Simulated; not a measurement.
# SrCoO3: the cost of one run

Computed with an electronic-structure code (DFT PBE+U, scalar-relativistic, plane waves, PAW, unless a step's input says otherwise).

1 further run of the same task is left out (it didn't finish).

## (1) The starting structure

It takes space group Pm-3m (No. 221, cubic). Conventional cell: a = 3.829 Å, b = 3.829 Å, c = 3.829 Å, α = 90.00°, β = 90.00°, γ = 90.00°. Around Sr (site symmetry m-3m) lie 12 O at 2.71 Å. Co (site symmetry m-3m) is surrounded by 6 O at 1.91 Å. O (site symmetry 4/mmm) is surrounded by 2 Co at 1.91 Å and 4 Sr at 2.71 Å.

Structure file:

```cif
data_structure
_symmetry_space_group_name_H-M 'P 1'
_symmetry_Int_Tables_number 1
_cell_length_a 3.8289
_cell_length_b 3.8289
_cell_length_c 3.8289
_cell_angle_alpha 90.000
_cell_angle_beta 90.000
_cell_angle_gamma 90.000
_cell_volume 56.13
loop_
_atom_site_label
_atom_site_type_symbol
_atom_site_fract_x
_atom_site_fract_y
_atom_site_fract_z
_atom_site_occupancy
Sr1 Sr 0.00000 0.00000 0.00000 1
Co1 Co 0.50000 0.50000 0.50000 1
O1 O 0.50000 0.50000 0.00000 1
O2 O 0.00000 0.50000 0.50000 1
O3 O 0.50000 0.00000 0.50000 1
```

The structure comes from the Crystallography Open Database.

(A quick probe on a coarse mesh, which set the mesh and smearing, is not shown.)

## (3) Relaxing cell and atoms

input.yaml reads:

```yaml
crystal:
  lattice:
    - [3.8289, 0.0, 0.0]
    - [0.0, 3.8289, 0.0]
    - [0.0, 0.0, 3.8289]
  atoms:
    - { symbol: Sr, position: [0.0, 0.0, 0.0] }
    - { symbol: Co, position: [0.5, 0.5, 0.5], spin: 2.52 }
    - { symbol: O, position: [0.5, 0.5, 0.0], spin: 0.2 }
    - { symbol: O, position: [0.0, 0.5, 0.5], spin: 0.2 }
    - { symbol: O, position: [0.5, 0.0, 0.5], spin: 0.2 }
basis:
  ecutwfc: 420
kpoints:
  mp_grid: { grid: [10, 10, 10] }
hamiltonian:
  xc: pbe
  hubbard: { sites: [{ species: Co, l: d, u_eff: 3.32 }] }
scf:
  occupations: { method: gaussian, width: 0.1 }
output:
  forces: true
  stress: true
  eigenvalues: true
  populations: true
magnetization:
  spin_polarized: true
relax:
  adjacent_minimum: "off"
  f_tol: 0.005
  max_steps: 80
  cell: { stress_tol: 0.05 }
```

Started as:

```console
dft run input.yaml --threads 8 --pin off --max-ram 22528MiB --backend cpu --events-out ev --progress --plain --runs-dir out
```

Q: Estimate wall time and peak memory on 8 threads of Arm Neoverse N1, shared host.

About 26 s, with a peak of 0.61 GiB.
